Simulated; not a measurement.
Input for the program (plane-wave DFT, PAW):

```yaml
crystal:
  lattice:
    - [-2.0946975257, 2.0946975257, 3.4561964841]
    - [2.0946975257, -2.0946975257, 3.4561964841]
    - [2.0946975257, 2.0946975257, -3.4561964841]
  atoms:
    - { symbol: Sr, position: [0.0, 0.0, 0.0] }
    - { symbol: C, position: [0.4084154997, 0.4084154997, 0.0] }
    - { symbol: C, position: [0.5915845003, 0.5915845003, 0.0] }
basis:
  ecutwfc: 500
kpoints:
  mp_grid: { grid: [10, 10, 10] }
hamiltonian:
  xc: r2scan
scf:
  occupations: { method: gaussian, width: 0.02 }
output:
  forces: true
  stress: true
  eigenvalues: true
relax:
  adjacent_minimum: "off"
  f_tol: 0.01
  max_steps: 30
  cell: { stress_tol: 0.1, fix: [volume] }
```

Run as
```bash
dft run input.yaml --threads 1 --pin off --max-ram 2560MiB --backend cpu --events-out ev --progress --plain --runs-dir out
```

Level of theory: DFT r2SCAN, scalar-relativistic, plane waves, PAW.

Part of what the program printed, abridged (iterations and final results):

```
SCF iter   1: F=—  HF=-4058.811641 eV  |F-HF|=—  |Δ(HF+E_count)|=         —  Δρ=4.79e-3  dr2=8.17e-3  dr2_τ=2.98e-1  ethr=1.77e-3  ⟨swp⟩=7.8  Hψ=10193  notcnv=0
SCF iter   2: F=—  HF=-4058.836917 eV  |F-HF|=—  |Δ(HF+E_count)|=   2.53e-2  Δρ=3.27e-3  dr2=2.74e-3  dr2_τ=3.17e-4  ethr=4.54e-5  ⟨swp⟩=3.1  Hψ=3756  notcnv=0
SCF iter   3: F=—  HF=-4058.835433 eV  |F-HF|=—  |Δ(HF+E_count)|=   1.48e-3  Δρ=1.30e-3  dr2=3.91e-4  dr2_τ=8.49e-5  ethr=1.52e-5  ⟨swp⟩=2.0  Hψ=2112  notcnv=0
SCF iter   4: F=—  HF=-4058.835205 eV  |F-HF|=—  |Δ(HF+E_count)|=   2.27e-4  Δρ=1.22e-4  dr2=7.25e-6  dr2_τ=1.63e-6  ethr=2.17e-6  ⟨swp⟩=2.7  Hψ=2249  notcnv=0
SCF iter   5: F=—  HF=-4058.835206 eV  |F-HF|=—  |Δ(HF+E_count)|=   5.13e-7  Δρ=2.87e-5  dr2=1.95e-7  dr2_τ=3.29e-8  ethr=4.03e-8  ⟨swp⟩=2.2  Hψ=1970  notcnv=0
SCF iter   6: F=-4058.835206 eV  HF=-4058.835206 eV  |F-HF|=1.35e-8  |Δ(HF+E_count)|=   1.02e-7  Δρ=5.58e-6  dr2=2.14e-8  dr2_τ=1.57e-9  ethr=5.56e-10  ⟨swp⟩=7.2  Hψ=7122  notcnv=0
SCF 1 converged in 6 iterations: F = -4058.835206 eV  dr2 = 2.14e-8
relax step   1: F+E_penalty+E_count = -4058.83520596 eV  Δ(F+E_penalty+E_count) = +0.000e0 eV  max|allowed force component| = 8.112e-1 eV/Å  Δτ_max = 0.0000 Å  P = -3.491 GPa  Ω = 60.660 Å³  fix = [volume]  reactions: volume -3.491 GPa (6 SCF iters, dr2 threshold 1.00e-7 eV, accepted)
Initial density: handed on by an earlier stage of this run
Initial wavefunctions: those handed on with the density
SCF iter   1: F=—  HF=-4058.839768 eV  |F-HF|=—  |Δ(HF+E_count)|=         —  Δρ=1.74e-3  dr2=1.63e-3  dr2_τ=8.28e-4  ethr=7.81e-6  ⟨swp⟩=2.7  Hψ=10742  notcnv=0
SCF iter   2: F=—  HF=-4058.839890 eV  |F-HF|=—  |Δ(HF+E_count)|=   1.22e-4  Δρ=5.87e-4  dr2=1.35e-4  dr2_τ=2.45e-5  ethr=7.81e-6  ⟨swp⟩=2.0  Hψ=2244  notcnv=0
SCF iter   3: F=—  HF=-4058.839875 eV  |F-HF|=—  |Δ(HF+E_count)|=   1.51e-5  Δρ=2.64e-4  dr2=1.89e-5  dr2_τ=2.27e-6  ethr=7.48e-7  ⟨swp⟩=2.0  Hψ=1727  notcnv=0
SCF iter   4: F=—  HF=-4058.839877 eV  |F-HF|=—  |Δ(HF+E_count)|=   1.91e-6  Δρ=4.35e-5  dr2=3.82e-7  dr2_τ=4.53e-8  ethr=1.05e-7  ⟨swp⟩=3.0  Hψ=2278  notcnv=0
SCF iter   5: F=-4058.839877 eV  HF=-4058.839877 eV  |F-HF|=1.04e-8  |Δ(HF+E_count)|=   2.83e-7  Δρ=6.44e-6  dr2=2.25e-8  dr2_τ=8.12e-9  ethr=1.67e-9  ⟨swp⟩=6.0  Hψ=6205  notcnv=0
SCF 2 converged in 5 iterations: F = -4058.839877 eV  dr2 = 2.25e-8
relax step   2: F+E_penalty+E_count = -4058.83987724 eV  Δ(F+E_penalty+E_count) = -4.671e-3 eV  max|allowed force component| = 1.387e-1 eV/Å  Δτ_max = 0.0011 Å  P = -2.695 GPa  Ω = 60.660 Å³  energy of the carried Pulay correction = +2.627e-18 eV  fix = [volume]  reactions: volume -2.695 GPa (5 SCF iters, dr2 threshold 3.00e-7 eV, accepted)
SCF iter   1: F=—  HF=-4058.840015 eV  |F-HF|=—  |Δ(HF+E_count)|=         —  Δρ=5.71e-4  dr2=2.03e-4  dr2_τ=1.88e-4  ethr=1.17e-6  ⟨swp⟩=2.7  Hψ=10594  notcnv=0
SCF iter   2: F=—  HF=-4058.840058 eV  |F-HF|=—  |Δ(HF+E_count)|=   4.23e-5  Δρ=1.97e-4  dr2=1.24e-5  dr2_τ=3.42e-6  ethr=1.13e-6  ⟨swp⟩=2.0  Hψ=1863  notcnv=0
SCF iter   3: F=—  HF=-4058.840059 eV  |F-HF|=—  |Δ(HF+E_count)|=   1.13e-6  Δρ=1.05e-4  dr2=2.01e-6  dr2_τ=2.01e-7  ethr=6.87e-8  ⟨swp⟩=2.0  Hψ=1732  notcnv=0
SCF iter   4: F=-4058.840060 eV  HF=-4058.840060 eV  |F-HF|=1.40e-7  |Δ(HF+E_count)|=   1.33e-6  Δρ=3.64e-5  dr2=2.63e-7  dr2_τ=1.78e-8  ethr=1.67e-9  ⟨swp⟩=4.0  Hψ=6219  notcnv=0
SCF 3 converged in 4 iterations: F = -4058.840060 eV  dr2 = 2.63e-7
relax step   3: F+E_penalty+E_count = -4058.84006031 eV  Δ(F+E_penalty+E_count) = -1.831e-4 eV  max|allowed force component| = 3.002e-2 eV/Å  Δτ_max = 0.0024 Å  P = -2.588 GPa  Ω = 60.660 Å³  energy of the carried Pulay correction = -3.940e-18 eV  fix = [volume]  reactions: volume -2.588 GPa (4 SCF iters, dr2 threshold 3.00e-7 eV, accepted)
SCF iter   1: F=—  HF=-4058.840073 eV  |F-HF|=—  |Δ(HF+E_count)|=         —  Δρ=1.01e-4  dr2=7.94e-6  dr2_τ=1.08e-5  ethr=4.90e-8  ⟨swp⟩=3.3  Hψ=10484  notcnv=0
SCF iter   2: F=—  HF=-4058.840079 eV  |F-HF|=—  |Δ(HF+E_count)|=   6.15e-6  Δρ=3.35e-5  dr2=4.54e-7  dr2_τ=1.53e-7  ethr=4.41e-8  ⟨swp⟩=2.8  Hψ=2363  notcnv=0
SCF iter   3: F=—  HF=-4058.840079 eV  |F-HF|=—  |Δ(HF+E_count)|=   3.15e-8  Δρ=1.70e-5  dr2=6.67e-8  dr2_τ=4.69e-9  ethr=3.13e-10  ⟨swp⟩=7.2  Hψ=7108  notcnv=0
SCF iter   4: F=-4058.840079 eV  HF=-4058.840079 eV  |F-HF|=2.60e-9  |Δ(HF+E_count)|=   2.47e-8  Δρ=5.41e-6  dr2=7.19e-9  dr2_τ=2.71e-10  ethr=3.13e-10  ⟨swp⟩=4.8  Hψ=4823  notcnv=0
SCF 4 converged in 4 iterations: F = -4058.840079 eV  dr2 = 7.19e-9
relax step   4: F+E_penalty+E_count = -4058.84007897 eV  Δ(F+E_penalty+E_count) = -1.867e-5 eV  max|allowed force component| = 4.036e-4 eV/Å  Δτ_max = 0.0006 Å  P = -2.600 GPa  Ω = 60.660 Å³  energy of the carried Pulay correction = +2.627e-18 eV  fix = [volume]  reactions: volume -2.600 GPa (4 SCF iters, dr2 threshold 5.63e-8 eV, accepted)
Initial wavefunctions: pseudopotential atomic-orbital guess (no wavefunctions were taken with the density)
SCF iter   1: F=—  HF=-4058.840065 eV  |F-HF|=—  |Δ(HF+E_count)|=         —  Δρ=8.97e-6  dr2=1.25e-8  dr2_τ=9.99e-9  ethr=2.18e-6  ⟨swp⟩=4.4  Hψ=14564  notcnv=0
SCF iter   2: F=—  HF=-4058.840067 eV  |F-HF|=—  |Δ(HF+E_count)|=   1.99e-6  Δρ=4.77e-6  dr2=2.89e-9  dr2_τ=3.53e-9  ethr=6.93e-11  ⟨swp⟩=4.0  Hψ=3427  notcnv=0
SCF iter   3: F=—  HF=-4058.840067 eV  |F-HF|=—  |Δ(HF+E_count)|=   3.78e-9  Δρ=2.25e-6  dr2=5.57e-10  dr2_τ=1.97e-10  ethr=1.61e-11  ⟨swp⟩=2.2  Hψ=2252  notcnv=0
SCF iter   4: F=-4058.840067 eV  HF=-4058.840067 eV  |F-HF|=4.55e-13  |Δ(HF+E_count)|=   1.30e-9  Δρ=1.54e-7  dr2=7.26e-12  dr2_τ=6.05e-12  ethr=1.00e-12  ⟨swp⟩=7.2  Hψ=6893  notcnv=0
SCF 5 converged in 4 iterations: F = -4058.840067 eV  dr2 = 7.26e-12
SCF converged after 4 iterations
Free energy (F): -4058.840067 eV
Harris-Foulkes:  -4058.840067 eV  (|F-HF|=4.55e-13)
Internal energy: -4058.840067 eV  (E = F + TS)
E sigma→0 (E₀):  -4058.840067 eV
Fermi energy:    5.034743 eV
--- Per-component energies (eV) ---
  E_band       = -132.939426
  E_kinetic    = 416.108590
  E_local      = -931.899366  (includes V_loc(G=0)·N_el)
  E_nonlocal   = 256.715650
  E_hartree    = 234.266477
  E_xc         = -256.005306
  E_vxc        = -305.237202  (∫ρ·V_xc dr)
  E_paw        = -2916.453560  (= ΣΔE_a)
  E_vpaw       = -53.820216  (= ΣTr[D̂ρ^β])
  E_aug_tail   = 0.000006  (compensation charges beyond the density's cutoff)
  E_vtau       = 16.660135  (kinetic-family band-sum trace: ∫τ·v_τ [+ j·A + Jᵃ·Aᵃ] dr)
  E_ewald      = -861.376975
  E_core_change = -0.195584  (= ΣΔE_core)
  E_smearing   =  0.000000  (= −TS)
--- Forces (eV/Å), atoms counted from 1 ---
  atom   1  Sr     0.00000000     0.00000000     0.00000000
  atom   2  C      0.00000000     0.00000000     0.00035197
  atom   3  C      0.00000000     0.00000000    -0.00035197
--- Stress (GPa, compression-positive) ---
       -2.602724       0.000000       0.000000
        0.000000      -2.602724       0.000000
        0.000000       0.000000      -2.595758
  P = ⅓ Tr σ = -2.6004 GPa (-26.004 kbar)
--- Band table (eV; the first three rows and the last of 102) ---
  k-point 0: bands = ["-30.5341", "-11.8955", "-11.8955", "-11.7757", "-9.0730", "1.3397", "1.9451", "3.1712", "3.1712", "7.9687", "7.9687", "9.1074", "9.7151"]
  k-point 1: bands = ["-30.5324", "-11.9393", "-11.9061", "-11.7806", "-9.0022", "1.2742", "1.9022", "3.0274", "3.1155", "7.7135", "8.3224", "9.4401", "10.0523"]
  k-point 2: bands = ["-30.5278", "-12.0228", "-11.9339", "-11.7936", "-8.8768", "1.1336", "1.7724", "2.9254", "3.0002", "7.1626", "9.2808", "10.3323", "10.6158"]
  k-point 101: bands = ["-30.5245", "-11.9443", "-11.9348", "-11.9348", "-8.9461", "0.1044", "2.8017", "2.8017", "3.9209", "7.8746", "10.3749", "11.4147", "11.4147"]
--- Relaxed structure (4 steps of the walk, 4 accepted, 1 SCFs on fresh bases) ---
  F+E_penalty+E_count = -4058.84006739 eV   max|allowed force component| = 3.520e-4 eV/Å   (the final SCF, on the basis selected at the relaxed cell)
  cell:  # Å, volume = 60.6598 Å³
    - [-2.09898145, 2.09898145, 3.44210297]
    - [2.09898145, -2.09898145, 3.44210297]
    - [2.09898145, 2.09898145, -3.44210297]
  atoms:
    - { symbol: Sr, position: [0.0, 0.0, 0.0] }
    - { symbol: C, position: [0.40883139, 0.40883139, 0.0] }
    - { symbol: C, position: [0.59116860, 0.59116860, 0.0] }
```

The relaxation met its thresholds.

It took 61 s on 1 thread of Intel(R) Xeon(R) Platinum 8488C (Sapphire Rapids), with other jobs on the host, peak memory 0.64 GiB.